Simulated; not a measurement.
Level of theory: DFT PBE, scalar-relativistic, plane waves, PAW. Settings: cutoff 420 eV, Γ-centred meshes spaced at most about 0.3 Å⁻¹, and about 0.25 Å⁻¹ or finer for metals (2π included), Gaussian smearing. Spin is collinear.

All energies are static (0 K, no zero-point motion).

Two relaxed structures of MnGa4:

A. (parallel moments up to 3.9 μB)

```xyz
5
Lattice="5.5229 0.0000 0.0000 -2.7614 4.7830 0.0000 0.0000 0.0000 4.9103" Properties=species:S:1:pos:R:3 pbc="T T T"
Mn    0.0000    0.0000    0.0000
Ga    0.0000    0.0000    2.4551
Ga    2.7614    0.0000    2.4551
Ga   -1.3807    2.3915    2.4551
Ga    1.3807    2.3915    2.4551
```

B. (parallel moments up to 4.2 μB)

```xyz
5
Lattice="6.0340 0.0000 0.0000 0.0000 6.0340 0.0000 0.0000 0.0000 2.8388" Properties=species:S:1:pos:R:3 pbc="T T T"
Mn    0.0000    0.0000    0.0000
Ga    4.8153    3.0170    0.0000
Ga    1.2187    3.0170    0.0000
Ga    3.0170    4.8153    0.0000
Ga    3.0170    1.2187    0.0000
```

Task: Which would you expect to be lower, and how large is the difference?

Result: B is lower, by 152 meV/atom. A has space group P6/mmm (No. 191), 25.9 Å³/atom and no gap on its mesh; B has space group P4/mmm (No. 123), 20.7 Å³/atom and no gap. Counting all near atoms (those within 1.25 times the shortest distance at each site; a plus sign parts nearer from farther groups; a slash parts the counts of unlike sites), A has Mn 2, Ga 6/2+6 and B has Mn 2+8, Ga 3+2. The denser one is the lower, and pressure would at first widen the difference. Even the lower one lies +0.42 eV/atom against the reference forms of the elements (uncorrected), so neither is stable at this level. Both come from invented guesses. The lowest form computed isn't among them: it has space group Im-3m (No. 229), 17.5 Å³/atom, is reached from a Materials Project cell and lies 0.58 eV/atom below the best shown.

The magnetic state reached may not be the lowest. Cells relaxed within their symmetry can be saddle points. Some structure types and database cells were kept out of the candidates from the start, so a known form may be missing.
